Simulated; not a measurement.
Input and command of a calculation (plane waves; scalar-relativistic PAW potentials unless the input names others):

```yaml
crystal:
  lattice:
    - [0.0, -1.9850550544, -1.9850550544]
    - [-1.9850550544, 0.0, -1.9850550544]
    - [1.9850550544, 1.9850550544, -3.9701101089]
  atoms:
    - { symbol: Pt, position: [0.5030849141, 0.5030849141, 0.5] }
    - { symbol: Pt, position: [-0.0030849141, -0.0030849141, 0.0] }
basis:
  ecutwfc: 420
kpoints:
  mp_grid: { grid: [24, 24, 24] }
hamiltonian:
  xc: pbe
scf:
  max_iter: 50
output:
  forces: true
  eigenvalues: true
  stress: true
```

```bash
dft run input.yaml --threads 2 --pin off --max-ram 5120MiB --backend cpu --events-out ev --progress --plain --runs-dir out
```

Will this input run?

The program refuses it, because of no occupation method (scf.occupations: {"method": "gaussian", "width": 0.15} → not typed). With the sound run's settings it is accepted.

Abridged log:
```
Error: YAML parse error: `scf.occupations.method` is required: fixed only where the cell keeps a band gap throughout the run, explicit beside scf.occupations.values (under evaluate: without them), else a smearing such as fermi_dirac (scf.occupations.width is optional; its entry in the input reference gives the default)
```